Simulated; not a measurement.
# SrBiIO₂: reading a single point

```xyz
10
Lattice="5.8302 0.0000 0.0000 2.9151 -6.7187 0.0000 0.0000 0.0000 -5.6952" Properties=species:S:1:pos:R:3 pbc="T T T"
I     5.8302   -3.4333   -4.2714
I     2.9151   -3.2854   -1.4238
O     1.4401    0.0000    0.0000
O     4.3902    0.0000   -2.8476
O     4.3902    0.0000    0.0000
O     1.4401    0.0000   -2.8476
Sr    2.9151   -1.2766   -4.2714
Sr    5.8302   -5.4422   -1.4238
Bi    2.9151   -5.7257   -4.2714
Bi    5.8302   -0.9930   -1.4238
```

Level: PBE, no spin polarisation; 420 eV; 5×5×5 Γ-centred mesh; fermi-dirac occupations (width 0.1 eV); the program, fixed geometry.

Problem. What does the stress say?

Solution. The pressure is 3.4 GPa (compression positive), so with the atoms held at these fractions the cell would first expand; the forces are large, so a full relaxation may end otherwise. The principal stresses 2.3, 3.2, 4.7 GPa differ, so its shape would change too.

Problem. Describe some of the short contacts.

Solution. O–Bi at 2.26 Å: least valence density 0.54 e/Å³ and ELF 0.26 there. O–Sr at 2.42 Å: least valence density 0.30 e/Å³ and ELF 0.12 there, a closed-shell (ionic or weak) contact. I–Sr at 3.48 Å: least valence density 0.09 e/Å³ and ELF 0.07 there, a closed-shell (ionic or weak) contact. Both are smooth PAW fields, read partly inside the augmentation spheres.

Problem. What is the character of the valence top and the conduction bottom?

Solution. Within 0.7 eV of the edges, the states project mainly on O p (45 %) and I p (43 %) below the gap and on Bi p (48 %) and O p (15 %) above it.

Problem. Is it stable against the elements?

Solution. -1.80 eV an atom against the elements' usual phases (free molecules for gases, crystals otherwise, with no correction for O₂ or N₂), so it is bound against them; other compounds may still compete. Relaxing would lower it.

Problem. What is the band gap?

Solution. The gap is 2.85 eV, indirect (the least direct gap found is 3.19 eV). A semilocal functional usually gives too small a gap.

Origin: a database entry at a rescaled volume. Caveats: no spin-orbit coupling, which can shift this gap by tenths of an eV.

Cost: the run behind this (10 atoms in its input) needed 2 min of wall time on one thread (processor not recorded). The program was a development build.
